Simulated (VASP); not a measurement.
## ZrS: single point with PBEsol+U

Slab: ZrS, a slab with vacuum.

```xyz
8
Lattice="3.5500 0.0000 0.0000 0.0000 3.5500 0.0000 0.0000 0.0000 25.2222" Properties=species:S:1:pos:R:3 pbc="T T T"
S     0.0000    1.7750    7.5000
S     1.7750    0.0000   11.4122
S     0.0000    1.7750   13.8100
S     1.7750    0.0000   17.7222
Zr    1.7750    0.0000    8.2572
Zr    0.0000    1.7750   10.6550
Zr    1.7750    0.0000   14.5672
Zr    0.0000    1.7750   16.9650
```

* Program: VASP 6.6.1
* Task: single point
* Functional: PBEsol
* Potentials or basis: VASP PAW PBE potentials, release 64 (S, Zr_sv)
* Cutoff: 520 eV
* k mesh: 6 × 6 × 1
* Occupations: fermi-dirac, width 0.05 eV
* Spin: no spin polarisation
* Hubbard terms: Zr d U = 6 eV

- Largest force: 1.229 eV/Å
- Band gap on the k mesh: none (metal or under the smearing width)

Forces in eV/Å, atoms in the order of the input:
```
S    0.000  0.000 -0.689
S    0.000  0.000  0.952
S    0.000  0.000 -0.952
S    0.000  0.000  0.689
Zr   0.000  0.000  1.229
Zr   0.000  0.000 -0.740
Zr   0.000  0.000  0.740
Zr   0.000  0.000 -1.229
```

Levels at points of the mesh, in eV from the Fermi level:
```tsv
k point	band 33	band 34	band 35	band 36	band 37	band 38	band 39	band 40
(0.00, 0.00, 0.00)	-2.67	-2.57	-1.65	-1.47	-0.88	0.21	0.69	0.69
(0.50, 0.00, 0.00)	-0.73	-0.73	-0.18	-0.18	0.25	0.25	1.17	1.17
(0.50, 0.50, 0.00)	-1.88	-1.88	-1.79	-1.79	0.99	0.99	2.25	2.25
```

Eigenvalues of the final occupation matrices:
```csv
site,spin,trace,eigenvalues
site 5 d,1,0.67,0.08 0.12 0.15 0.16 0.16
site 5 d,2,0.67,0.08 0.12 0.15 0.16 0.16
site 6 d,1,0.67,0.08 0.12 0.14 0.16 0.16
site 6 d,2,0.67,0.08 0.12 0.14 0.16 0.16
site 7 d,1,0.67,0.08 0.12 0.14 0.16 0.16
site 7 d,2,0.67,0.08 0.12 0.14 0.16 0.16
site 8 d,1,0.67,0.08 0.12 0.15 0.16 0.16
site 8 d,2,0.67,0.08 0.12 0.15 0.16 0.16
```

Wall time 5.5 min on 1 thread of Intel(R) Xeon(R) Platinum 8375C CPU @ 2.90GHz (Ice Lake) (shared host), peak memory 0.4 GiB.

Caveat: the PAW data sets were made with another functional, which shifts forces and pressure a little; U without spin polarisation on a metal has little footing.
